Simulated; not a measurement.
The following input was run with an electronic-structure code.

```yaml
crystal:
  lattice:
    - [3.6555641575, 0.0, 0.0]
    - [0.0, 3.6555641575, 0.0]
    - [0.0, 0.0, 3.6555641575]
  atoms:
    - { symbol: Ga, position: [0.0, 0.0, 0.0], spin: -0.12 }
    - { symbol: Fe, position: [0.0, 0.5, 0.5], spin: 2.64 }
    - { symbol: Fe, position: [0.5, 0.0, 0.5], spin: 2.64 }
    - { symbol: Fe, position: [0.5, 0.5, 0.0], spin: 2.64 }
basis:
  ecutwfc: 420
kpoints:
  mp_grid: { grid: [12, 12, 12] }
  band_path:
    path:
      - [[0.0, 0.0, 0.0], [0.0, 0.5, 0.0], [0.5, 0.5, 0.0], [0.0, 0.0, 0.0], [0.5, 0.5, 0.5], [0.0, 0.5, 0.0]]
      - [[0.5, 0.5, 0.5], [0.5, 0.5, 0.0]]
    npoints: 14
hamiltonian:
  xc: pbesol
scf:
  occupations: { method: gaussian, width: 0.1 }
  n_extra_bands: 10
output:
  forces: true
  stress: true
  eigenvalues: true
  populations: true
  dos: { projected: true, de: 0.02, nscf_kmesh: { grid: [18, 18, 18] } }
  bader: true
magnetization:
  spin_polarized: true
```

Launched with
```bash
dft run input.yaml --threads 1 --pin off --max-ram 2560MiB --backend cpu --events-out ev --progress --plain --runs-dir out
```

Level of theory: DFT PBEsol, scalar-relativistic, plane waves, PAW.

Part of what the program printed, abridged (iterations and final results):

```
SCF iter   1: F=—  HF=-17087.747516 eV  |F-HF|=—  |Δ(HF+E_count)|=         —  Δρ=5.34e-2 (↑5.34e-2 ↓5.03e-2) dr2=2.86e0  dr2_m=2.49e-1  M=6.771 μB ∫|m|=7.068 μB  β_m=0.30  ethr=3.10e-3  ⟨swp⟩=5.6  Hψ=22517  notcnv=0  defer=25
Mixer restart at iter 1: flushing history
spin=Collinear: Kerker preconditioning applied to the charge; magnetization (m = ρ↑ − ρ↓) channel mixes plain (no charge-response kernel on spin).
SCF iter   2: F=—  HF=-17087.929043 eV  |F-HF|=—  |Δ(HF+E_count)|=   1.82e-1  Δρ=3.13e-2 (↑1.42e-2 ↓3.13e-2) dr2=6.73e-1  dr2_m=1.14e-1  M=7.012 μB ∫|m|=7.356 μB  β_m=0.39  ethr=3.10e-3  ⟨swp⟩=2.4  Hψ=10914  notcnv=0  defer=467
SCF iter   3: F=—  HF=-17089.359097 eV  |F-HF|=—  |Δ(HF+E_count)|=    1.43e0  Δρ=1.59e-2 (↑1.22e-2 ↓1.59e-2) dr2=3.15e-1  dr2_m=4.31e-2  M=7.039 μB ∫|m|=7.433 μB  β_m=0.66  ethr=1.10e-3  ⟨swp⟩=2.1  Hψ=8160  notcnv=0  defer=468
SCF iter   4: F=—  HF=-17090.222989 eV  |F-HF|=—  |Δ(HF+E_count)|=   8.64e-1  Δρ=9.02e-3 (↑9.02e-3 ↓4.89e-3) dr2=1.36e-1  dr2_m=4.09e-3  M=6.997 μB ∫|m|=7.448 μB  β_m=0.83  ethr=5.17e-4  ⟨swp⟩=2.7  Hψ=10679  notcnv=0  defer=468
SCF iter   5: F=—  HF=-17090.239943 eV  |F-HF|=—  |Δ(HF+E_count)|=   1.70e-2  Δρ=4.66e-3 (↑3.70e-3 ↓4.66e-3) dr2=1.76e-2  dr2_m=2.28e-4  M=6.975 μB ∫|m|=7.443 μB  β_m=0.66  ethr=2.23e-4  ⟨swp⟩=2.2  Hψ=12651  notcnv=0  defer=449
SCF iter   6: F=—  HF=-17090.231048 eV  |F-HF|=—  |Δ(HF+E_count)|=   8.90e-3  Δρ=2.44e-3 (↑1.89e-3 ↓2.44e-3) dr2=4.93e-3  dr2_m=9.83e-5  M=6.976 μB ∫|m|=7.448 μB  β_m=0.83  ethr=2.88e-5  ⟨swp⟩=2.0  Hψ=10577  notcnv=0  defer=449
SCF iter   7: F=—  HF=-17090.236837 eV  |F-HF|=—  |Δ(HF+E_count)|=   5.79e-3  Δρ=3.28e-4 (↑3.28e-4 ↓2.48e-4) dr2=7.56e-5  dr2_m=1.35e-5  M=6.985 μB ∫|m|=7.461 μB  β_m=0.84  ethr=8.07e-6  ⟨swp⟩=2.1  Hψ=10309  notcnv=0  defer=449
SCF iter   8: F=—  HF=-17090.237077 eV  |F-HF|=—  |Δ(HF+E_count)|=   2.40e-4  Δρ=2.20e-4 (↑2.20e-4 ↓1.76e-4) dr2=6.98e-5  dr2_m=3.40e-7  M=6.986 μB ∫|m|=7.461 μB  β_m=0.92  ethr=1.24e-7  ⟨swp⟩=2.2  Hψ=11359  notcnv=0  defer=449
SCF iter   9: F=—  HF=-17090.237106 eV  |F-HF|=—  |Δ(HF+E_count)|=   2.92e-5  Δρ=5.90e-5 (↑5.90e-5 ↓3.56e-5) dr2=2.12e-6  dr2_m=8.95e-8  M=6.987 μB ∫|m|=7.462 μB  β_m=0.94  ethr=1.14e-7  ⟨swp⟩=2.2  Hψ=9661  notcnv=0  defer=449
SCF iter  10: F=—  HF=-17090.237106 eV  |F-HF|=—  |Δ(HF+E_count)|=   7.89e-7  Δρ=2.07e-5 (↑1.19e-5 ↓2.07e-5) dr2=4.20e-7  dr2_m=1.40e-8  M=6.987 μB ∫|m|=7.462 μB  β_m=0.97  ethr=3.48e-9  ⟨swp⟩=2.2  Hψ=11402  notcnv=0  defer=449
SCF iter  11: F=-17090.237106 eV  HF=-17090.237106 eV  |F-HF|=5.13e-8  |Δ(HF+E_count)|=   7.67e-8  Δρ=6.69e-6 (↑6.69e-6 ↓4.56e-6) dr2=5.81e-8  dr2_m=8.09e-10  M=6.987 μB ∫|m|=7.462 μB  ethr=1.64e-10  ⟨swp⟩=8.4  Hψ=30581  notcnv=0
SCF 1 converged in 11 iterations: F = -17090.237106 eV  dr2 = 5.81e-8
SCF converged after 11 iterations
Magnetization: 6.9866 μB (33.9933 up, 27.0067 down)
Absolute magnetization: 7.4575 μB (∫|ρ↑−ρ↓|, with the PAW one-centre terms)
Spin contamination: 0.1360 ħ² per cell (⟨S²⟩ above its minimum at these occupations)
Per-site moments (μB) at R_I (Å): [(-0.10026800, 1.06626060), (2.38484820, 1.06626060), (2.38484820, 1.06626060), (2.38484820, 1.06626060)]
Free energy (F): -17090.237106 eV
Harris-Foulkes:  -17090.237106 eV  (|F-HF|=5.13e-8)
Internal energy: -17090.229154 eV  (E = F + TS)
E sigma→0 (E₀):  -17090.233130 eV
Entropy (-TS):   -0.007951 eV (-1.988 meV/atom)
Fermi energy:    16.788277 eV
--- Per-component energies (eV) ---
  E_band       = -661.221069
  E_kinetic    = 1167.380148
  E_local      = -7983.937098  (includes V_loc(G=0)·N_el)
  E_nonlocal   = 1088.372834
  E_hartree    = 3442.161334
  E_xc         = -420.143204
  E_vxc        = -512.721170  (∫ρ·V_xc dr)
  E_paw        = -5955.217907  (= ΣΔE_a)
  E_vpaw       = -1304.620007  (= ΣTr[D̂ρ^β])
  E_aug_tail   = 0.002199  (compensation charges beyond the density's cutoff)
  E_ewald      = -8430.248043
  E_core_change = 1.400583  (= ΣΔE_core)
  E_smearing   = -0.007951  (= −TS)
--- Forces (eV/Å), atoms counted from 1 ---
  atom   1  Ga     0.00000000     0.00000000     0.00000000
  atom   2  Fe     0.00000000     0.00000000     0.00000000
  atom   3  Fe     0.00000000     0.00000000     0.00000000
  atom   4  Fe     0.00000000     0.00000000     0.00000000
--- Stress (GPa, compression-positive) ---
       -8.114181       0.000000       0.000000
        0.000000      -8.114181       0.000000
        0.000000       0.000000      -8.114181
  P = ⅓ Tr σ = -8.1142 GPa (-81.142 kbar)
--- Band table (eV; the first three rows and the last of 168) ---
  k-point 0 ↑: bands = ["-71.1205", "-71.0661", "-71.0661", "-37.3829", "-37.3829", "-37.3829", "-37.2888", "-37.2888", "-37.2888", "-37.1294", "-37.1294", "-37.1294", "2.3239", "2.3239", "2.3670", "2.3670", "2.3670", "6.3464", "11.5737", "12.9210", "12.9210", "13.1317", "13.1317", "13.1317", "14.9823", "14.9823", "14.9823", "15.6435", "15.6435", "16.2489", "16.7054", "16.7054", "16.7054", "17.1517", "17.1517", "17.1517", "22.1014", "24.1301", "24.1301", "27.7345", "27.7345"]
  k-point 1 ↑: bands = ["-71.1197", "-71.0669", "-71.0661", "-37.3809", "-37.3809", "-37.3800", "-37.2894", "-37.2894", "-37.2890", "-37.1327", "-37.1308", "-37.1308", "2.3255", "2.3292", "2.3674", "2.3677", "2.3677", "6.4269", "11.6092", "12.8621", "12.9711", "13.1395", "13.1395", "13.1491", "14.9126", "14.9126", "14.9601", "15.5924", "15.6425", "16.2136", "16.4197", "16.4197", "16.7055", "16.7905", "17.5705", "17.5705", "22.3206", "24.1281", "24.4759", "27.4719", "27.5787"]
  k-point 2 ↑: bands = ["-71.1173", "-71.0693", "-71.0661", "-37.3752", "-37.3752", "-37.3717", "-37.2912", "-37.2912", "-37.2895", "-37.1422", "-37.1347", "-37.1347", "2.3298", "2.3436", "2.3687", "2.3696", "2.3696", "6.6663", "11.6947", "12.6656", "13.1166", "13.1582", "13.1582", "13.1989", "14.7511", "14.7511", "14.8969", "15.4253", "15.6374", "16.0770", "16.0780", "16.0780", "16.1112", "16.7058", "18.2757", "18.2757", "22.6024", "24.1226", "25.5181", "26.9190", "26.9272"]
  k-point 83 ↓: bands = ["-68.3593", "-68.3593", "-68.3593", "-34.7564", "-34.7564", "-34.7564", "-34.7276", "-34.5465", "-34.5465", "-34.5465", "-34.4166", "-34.4166", "2.3147", "2.3147", "2.3147", "2.4217", "2.4217", "10.2019", "13.9761", "13.9761", "13.9761", "14.5072", "14.5072", "14.5072", "16.3451", "16.3451", "16.3451", "16.7114", "17.6385", "17.6385", "17.6385", "17.8768", "17.8768", "18.7305", "18.7305", "18.7305", "20.2709", "22.8444", "22.8444", "22.8444", "34.7023"]
--- Löwdin populations: 4 sites ---
  site symbol q [e]    m [muB]
     0     Ga     13.9329    -0.2693
     1     Fe     15.5273     2.4356
     2     Fe     15.5273     2.4356
     3     Fe     15.5273     2.4356
  spilling = 0.007955 (of n_electrons = 61.000000)
--- Bader charges: 4 sites ---
  site symbol charge [e]  shift [e]    m [muB]
     0     Ga     -0.0039     0.0006    -0.1687
     1     Fe      0.0013     0.0002     2.3851
     2     Fe      0.0013     0.0002     2.3851
     3     Fe      0.0013     0.0002     2.3851
  estimated error of the sums over rays = 1.4e-4 e
```

The run converged.

Time: 93 s on 1 thread of Arm Neoverse V1 (shared host), peak memory 0.61 GiB.

Only parallel moments were tried here.